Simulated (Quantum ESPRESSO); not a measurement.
# AlPt3 (Pm-3m) in Quantum ESPRESSO: reference runs

How does AlPt3 come out in PBE? The cell is run as given.

All numbers are computed with Quantum ESPRESSO 7.5; they aren't measurements. Logs are shortened: lines on timing, memory, paths and dates and some standing lists are left out, and cuts for length are marked.

### 1 Starting point

The structure is cubic, space group Pm-3m (No. 221). The conventional cell has a = 3.890 Å, b = 3.890 Å, c = 3.890 Å, α = 90.00°, β = 90.00°, γ = 90.00°. Around Pt (site symmetry 4/mmm) lie 8 Pt at 2.75 Å and 4 Al at 2.75 Å. Al (site symmetry m-3m) is surrounded by 12 Pt at 2.75 Å.

The cell comes from a database or a generator and needn't be the stable form of this composition.

### 2 Single point, PBE

File pw.in:

```
&CONTROL
  calculation = 'scf'
  prefix = 'pwscf'
  outdir = './tmp'
  pseudo_dir = './pseudo'
  tprnfor = .true.
  tstress = .true.
  disk_io = 'low'
/
&SYSTEM
  ibrav = 0
  nat = 4
  ntyp = 2
  ecutwfc = 55
  ecutrho = 440
  nbnd = 35
  occupations = 'smearing'
  smearing = 'fd'
  degauss = 0.00367493
/
&ELECTRONS
  conv_thr = 8d-10
  electron_maxstep = 120
  mixing_beta = 0.5
/
ATOMIC_SPECIES
Pt   195.0840 pt_pbe_v1.4.uspp.F.UPF
Al    26.9815 Al.pbe-n-kjpaw_psl.1.0.0.UPF
CELL_PARAMETERS angstrom
   3.8899317400    0.0000000000    0.0000000000
   0.0000000000    3.8899317400    0.0000000000
   0.0000000000    0.0000000000    3.8899317400
ATOMIC_POSITIONS crystal
Pt     0.5000000000    0.0000000000    0.5000000000
Pt     0.5000000000    0.5000000000    0.0000000000
Pt     0.0000000000    0.5000000000    0.5000000000
Al     0.0000000000    0.0000000000    0.0000000000
K_POINTS automatic
7 7 7 0 0 0
```

File pp_density.in:

```
&INPUTPP
  prefix = 'pwscf'
  outdir = './tmp'
  filplot = 'density.dat'
  plot_num = 0
/
&PLOT
  nfile = 1
  filepp(1) = 'density.dat'
  iflag = 3
  output_format = 6
  fileout = 'density.cube'
/
```

File pp_potential.in:

```
&INPUTPP
  prefix = 'pwscf'
  outdir = './tmp'
  filplot = 'potential.dat'
  plot_num = 11
/
&PLOT
  nfile = 1
  filepp(1) = 'potential.dat'
  iflag = 3
  output_format = 6
  fileout = 'potential.cube'
/
```

Potentials or basis: SSSP 1.3 efficiency PBE.

Run with:

```sh
$ OMP_NUM_THREADS=1 mpirun -n 2 pw.x -nk 2 -in pw.in > pw.out
$ OMP_NUM_THREADS=1 mpirun -n 1 pp.x -in pp_density.in > pp_density.out
$ OMP_NUM_THREADS=1 mpirun -n 1 pp.x -in pp_potential.in > pp_potential.out
```

pw.out:

```text
This program is part of the open-source Quantum ESPRESSO suite
     for quantum simulation of materials; please cite
         "P. Giannozzi et al., J. Phys.:Condens. Matter 21 395502 (2009);
         "P. Giannozzi et al., J. Phys.:Condens. Matter 29 465901 (2017);
         "P. Giannozzi et al., J. Chem. Phys. 152 154105 (2020);
     in publications or presentations arising from this work. More details at

     file Al.pbe-n-kjpaw_psl.1.0.0.UPF: wavefunction(s)  3S 3P renormalized
     Message from routine setup:
     using ibrav=0 with symmetry is DISCOURAGED, use correct ibrav instead

     K-points division:     npool     =       2
     Subspace diagonalization in iterative solution of the eigenvalue problem:
     a serial algorithm will be used

     G-vector sticks info
     --------------------
     sticks:   dense  smooth     PW     G-vecs:    dense   smooth      PW
     Sum        1893     949    277                62093    21975    3431

     Using Slab Decomposition

     bravais-lattice index     =            0
     lattice parameter (alat)  =       7.3509  a.u.
     unit-cell volume          =     397.2122 (a.u.)^3
     number of atoms/cell      =            4
     number of atomic types    =            2
     number of electrons       =        51.00
     number of Kohn-Sham states=           35
     kinetic-energy cutoff     =      55.0000  Ry
     charge density cutoff     =     440.0000  Ry
     scf convergence threshold =      8.0E-10
     mixing beta               =       0.5000
     number of iterations used =            8  plain     mixing
     Exchange-correlation= SLA  PW   PBX  PBC
                           (   1   4   3   4   0   0   0)

     celldm(1)=   7.350906  celldm(2)=   0.000000  celldm(3)=   0.000000
     celldm(4)=   0.000000  celldm(5)=   0.000000  celldm(6)=   0.000000

     crystal axes: (cart. coord. in units of alat)
               a(1) = (   1.000000   0.000000   0.000000 )
               a(2) = (   0.000000   1.000000   0.000000 )
               a(3) = (   0.000000   0.000000   1.000000 )

     reciprocal axes: (cart. coord. in units 2 pi/alat)
               b(1) = (  1.000000  0.000000  0.000000 )
               b(2) = (  0.000000  1.000000  0.000000 )
               b(3) = (  0.000000  0.000000  1.000000 )

     PseudoPot. # 1 for Pt read from file:
     pt_pbe_v1.4.uspp.F.UPF
     Pseudo is Ultrasoft + core correction, Zval = 16.0
     Generated by new atomic code, or converted to UPF format
     Using radial grid of  985 points,  6 beta functions with:
                l(1) =   0
                l(2) =   0
                l(3) =   1
                l(4) =   1
                l(5) =   2
                l(6) =   2
     Q(r) pseudized with  8 coefficients,  rinner =    1.300   1.300   1.300
                                                       1.300   1.300

     PseudoPot. # 2 for Al read from file:
     Al.pbe-n-kjpaw_psl.1.0.0.UPF
     Pseudo is Projector augmented-wave + core cor, Zval =  3.0
     Generated using "atomic" code by A. Dal Corso  v.5.1
     Shape of augmentation charge: PSQ
     Using radial grid of 1135 points,  6 beta functions with:
                l(1) =   0
                l(2) =   0
                l(3) =   1
                l(4) =   1
                l(5) =   2
                l(6) =   2
     Q(r) pseudized with 0 coefficients

     atomic species   valence    mass     pseudopotential
     Pt               16.00   195.08400     Pt( 1.00)
     Al                3.00    26.98150     Al( 1.00)

     48 Sym. Ops., with inversion, found

   Cartesian axes

     site n.     atom                  positions (alat units)
         1        Pt     tau(   1) = (   0.5000000   0.0000000   0.5000000  )
         2        Pt     tau(   2) = (   0.5000000   0.5000000   0.0000000  )
         3        Pt     tau(   3) = (   0.0000000   0.5000000   0.5000000  )
         4        Al     tau(   4) = (   0.0000000   0.0000000   0.0000000  )

     number of k points=    20  Fermi-Dirac smearing, width (Ry)=  0.0037
                       cart. coord. in units 2pi/alat
        k(    1) = (   0.0000000   0.0000000   0.0000000), wk =   0.0058309
        k(    2) = (   0.0000000   0.0000000   0.1428571), wk =   0.0349854
        k(    3) = (   0.0000000   0.0000000   0.2857143), wk =   0.0349854
        k(    4) = (   0.0000000   0.0000000   0.4285714), wk =   0.0349854
        k(    5) = (   0.0000000   0.1428571   0.1428571), wk =   0.0699708
        k(    6) = (   0.0000000   0.1428571   0.2857143), wk =   0.1399417
[... 12 lines left out ...]
        k(   19) = (   0.2857143   0.4285714   0.4285714), wk =   0.1399417
        k(   20) = (   0.4285714   0.4285714   0.4285714), wk =   0.0466472

     Dense  grid:    62093 G-vectors     FFT dimensions: (  50,  50,  50)

     Smooth grid:    21975 G-vectors     FFT dimensions: (  36,  36,  36)

     Initial potential from superposition of free atoms

     starting charge      49.4977, renormalised to      51.0000

     negative rho (up, down):  5.707E-01 0.000E+00
     Starting wfcs are   40 randomized atomic wfcs
     Checking if some PAW data can be deallocated...

     Self-consistent Calculation

     iteration #  1     ecut=    55.00 Ry     beta= 0.50
     Davidson diagonalization with overlap
     ethr =  1.00E-02,  avg # of iterations =  3.9

     negative rho (up, down):  5.290E-01 0.000E+00

     total energy              =    -670.48293767 Ry
     estimated scf accuracy    <       3.90139874 Ry

     iteration #  2     ecut=    55.00 Ry     beta= 0.50
     Davidson diagonalization with overlap
     ethr =  7.65E-03,  avg # of iterations =  2.0

     negative rho (up, down):  5.368E-01 0.000E+00

     total energy              =    -671.56098706 Ry
     estimated scf accuracy    <       1.16020014 Ry

     iteration #  3     ecut=    55.00 Ry     beta= 0.50
     Davidson diagonalization with overlap
     ethr =  2.27E-03,  avg # of iterations =  1.8

     negative rho (up, down):  5.310E-01 0.000E+00

     total energy              =    -671.78811044 Ry
     estimated scf accuracy    <       0.01773507 Ry

     iteration #  4     ecut=    55.00 Ry     beta= 0.50
     Davidson diagonalization with overlap
     ethr =  3.48E-05,  avg # of iterations =  4.2

     negative rho (up, down):  5.316E-01 0.000E+00

     total energy              =    -671.79123542 Ry
     estimated scf accuracy    <       0.00040921 Ry

     iteration #  5     ecut=    55.00 Ry     beta= 0.50
     Davidson diagonalization with overlap
     ethr =  8.02E-07,  avg # of iterations =  4.5

     negative rho (up, down):  5.316E-01 0.000E+00

     total energy              =    -671.79128183 Ry
     estimated scf accuracy    <       0.00005915 Ry

     iteration #  6     ecut=    55.00 Ry     beta= 0.50
     Davidson diagonalization with overlap
     ethr =  1.16E-07,  avg # of iterations =  1.9

     negative rho (up, down):  5.317E-01 0.000E+00

     total energy              =    -671.79128530 Ry
     estimated scf accuracy    <       0.00000388 Ry

     iteration #  7     ecut=    55.00 Ry     beta= 0.50
     Davidson diagonalization with overlap
     ethr =  7.61E-09,  avg # of iterations =  2.6

     negative rho (up, down):  5.317E-01 0.000E+00

     total energy              =    -671.79128607 Ry
     estimated scf accuracy    <       0.00000005 Ry

     iteration #  8     ecut=    55.00 Ry     beta= 0.50
     Davidson diagonalization with overlap
     ethr =  1.07E-10,  avg # of iterations =  4.4

     negative rho (up, down):  5.318E-01 0.000E+00

     total energy              =    -671.79128612 Ry
     estimated scf accuracy    <          5.9E-09 Ry

     iteration #  9     ecut=    55.00 Ry     beta= 0.50
     Davidson diagonalization with overlap
     ethr =  1.16E-11,  avg # of iterations =  2.0

     negative rho (up, down):  5.318E-01 0.000E+00

     End of self-consistent calculation

          k = 0.0000 0.0000 0.0000 (  2777 PWs)   bands (ev):

   -33.3867 -33.3867 -33.3867 -33.1563 -33.1563 -33.1563 -33.0405 -33.0405
   -33.0405   8.8727  12.2339  13.6118  13.6118  13.6118  13.6179  13.6179
    17.0861  17.0861  17.0861  18.6356  18.6356  19.6859  19.7577  19.7577
    19.7577  20.1904  20.1904  20.1904  25.6827  26.7802  26.7802  28.5967
    28.5967  28.5967  31.6054

          k = 0.0000 0.0000 0.1429 (  2737 PWs)   bands (ev):

   -33.3772 -33.3772 -33.3706 -33.1591 -33.1591 -33.1570 -33.0586 -33.0474
   -33.0474   9.1291  12.4036  13.5637  13.6866  13.7367  13.7367  13.8450
    16.8644  16.8644  16.9572  18.2609  18.6392  18.9687  18.9687  19.0043
    19.4427  20.1911  21.1698  21.1698  25.3783  26.7763  27.1558  28.7191
    28.7191  29.5790  30.3301

          k = 0.0000 0.0000 0.2857 (  2741 PWs)   bands (ev):

   -33.3531 -33.3531 -33.3250 -33.1681 -33.1681 -33.1586 -33.1089 -33.0632
   -33.0632   9.8676  12.7586  13.3465  13.8772  14.0792  14.0792  14.4710
    16.4140  16.4140  16.6478  17.2050  17.9464  18.0758  18.0758  18.5044
    18.9022  20.1926  22.6385  22.6385  24.2792  26.8057  27.9061  27.9061
    28.6216  28.7625  31.1429

          k = 0.0000 0.0000 0.4286 (  2750 PWs)   bands (ev):

   -33.3292 -33.3292 -33.2578 -33.1804 -33.1804 -33.1799 -33.1598 -33.0753
   -33.0753  10.9773  12.1911  13.5398  14.0628  14.4802  14.4802  15.2269
    16.0099  16.0099  16.3695  16.4774  17.1626  17.4761  17.4761  17.7870
    18.8026  20.1939  23.6409  24.3582  24.3582  26.1968  26.1968  26.9860
    27.5227  29.5739  32.7014

          k = 0.0000 0.1429 0.1429 (  2738 PWs)   bands (ev):

   -33.3828 -33.3676 -33.3422 -33.1762 -33.1612 -33.1446 -33.0831 -33.0552
   -33.0437   9.3786  12.5682  13.6624  13.7058  13.8108  13.9226  13.9428
    16.3634  16.6899  17.2295  17.7887  18.2649  18.4747  18.6621  19.2273
    19.5357  19.8824  21.0100  21.8532  25.5275  26.5977  27.5578  27.9873
    29.0499  29.7348  30.5260

          k = 0.0000 0.1429 0.2857 (  2731 PWs)   bands (ev):

   -33.3684 -33.3427 -33.2952 -33.2021 -33.1689 -33.1371 -33.1207 -33.0730
   -33.0552  10.0975  12.9216  13.4952  13.8805  14.1010  14.2883  14.4508
    15.8516  16.3478  16.7201  17.1380  17.5851  17.9376  18.3246  18.6309
    18.9852  19.7272  21.8059  23.1498  24.5254  26.3162  27.1972  28.3616
    29.1546  29.7639  31.0344
[... 83 lines left out ...]
   -33.4320 -33.2806 -33.2806 -33.2553 -33.1668 -33.1668 -33.0834 -33.0534
   -33.0534  11.3858  12.7724  13.9374  13.9374  14.4430  15.1912  15.1912
    15.5444  15.6746  15.6746  16.9561  17.4236  17.4236  17.8515  17.8515
    19.6659  19.8213  21.3520  21.3520  24.8820  24.9523  24.9523  29.4575
    29.7155  29.7155  31.0982

          k = 0.2857 0.2857 0.4286 (  2726 PWs)   bands (ev):

   -33.4432 -33.3009 -33.2938 -33.2710 -33.1650 -33.1098 -33.0681 -33.0643
   -33.0580  11.9652  12.6195  13.3246  14.0472  14.7690  15.3860  15.4924
    15.6259  15.7094  15.9033  16.5909  17.2942  17.4928  17.9942  17.9966
    18.8813  19.5763  21.3630  21.4605  23.4627  24.0683  26.2424  28.0385
    30.2517  30.5953  32.7205

          k = 0.2857 0.4286 0.4286 (  2725 PWs)   bands (ev):

   -33.4676 -33.3259 -33.2977 -33.2964 -33.1267 -33.0907 -33.0641 -33.0632
   -33.0430  11.9772  12.7825  13.1756  13.5408  15.3120  15.3937  15.7395
    15.9938  16.0048  16.1453  16.5285  17.3444  17.4410  17.9555  18.2795
    18.7471  19.3597  20.5725  20.8014  23.6227  24.7105  24.9018  26.5641
    31.0289  32.5167  33.3111

          k = 0.4286 0.4286 0.4286 (  2743 PWs)   bands (ev):

   -33.5015 -33.3266 -33.3251 -33.3251 -33.0840 -33.0840 -33.0431 -33.0431
   -33.0426  11.7149  12.8197  13.0799  13.0799  15.5998  15.5998  15.8092
    16.1491  16.6439  16.6439  17.2818  17.2818  17.5325  18.0411  18.0411
    19.0322  19.7313  19.9555  19.9555  23.4314  24.0991  24.0991  25.0145
    33.1261  33.1261  33.9740

     the Fermi energy is    19.5801 ev

!    total energy              =    -671.79128612 Ry
     estimated scf accuracy    <          5.0E-10 Ry
     smearing contrib. (-TS)   =      -0.00170113 Ry
     internal energy E=F+TS    =    -671.78958498 Ry

     The total energy is F=E-TS. E is the sum of the following terms:
     one-electron contribution =    -120.90012123 Ry
     hartree contribution      =     101.75099989 Ry
     xc contribution           =    -173.53531180 Ry
     ewald contribution        =    -444.44855894 Ry
     one-center paw contrib.   =     -34.65659291 Ry

     convergence has been achieved in   9 iterations

     negative rho (up, down):  5.318E-01 0.000E+00

     Forces acting on atoms (cartesian axes, Ry/au):

     atom    1 type  1   force =     0.00000000    0.00000000    0.00000000
     atom    2 type  1   force =     0.00000000    0.00000000    0.00000000
     atom    3 type  1   force =     0.00000000    0.00000000    0.00000000
     atom    4 type  2   force =     0.00000000    0.00000000    0.00000000

     Total force =     0.000000     Total SCF correction =     0.000000

     Computing stress (Cartesian axis) and pressure

     negative rho (up, down):  5.318E-01 0.000E+00
          total   stress  (Ry/bohr**3)                   (kbar)     P=       48.34
   0.00032861   0.00000000   0.00000000           48.34        0.00        0.00
   0.00000000   0.00032861   0.00000000            0.00       48.34        0.00
   0.00000000   0.00000000   0.00032861            0.00        0.00       48.34

=------------------------------------------------------------------------------=
   JOB DONE.
=------------------------------------------------------------------------------=
```

It took 27 s on 2 MPI ranks of Intel Xeon Platinum 8375C at 2.90GHz (Ice Lake), shared host; peak memory 0.36 GiB.

What came out:

```yaml
Free_energy: -9140.1861 eV
Pressure: 4.8 GPa
Band_gap_on_the_k_mesh: none (metal or under the smearing width)
```

Levels at points of the mesh, in eV from the Fermi level:
```csv
k point,band 23,band 24,band 25,band 26,band 27,band 28
"(0.00, 0.00, 0.00)",0.18,0.18,0.18,0.61,0.61,0.61
```

The run has no spin-orbit coupling, so splittings on Pt are missing.
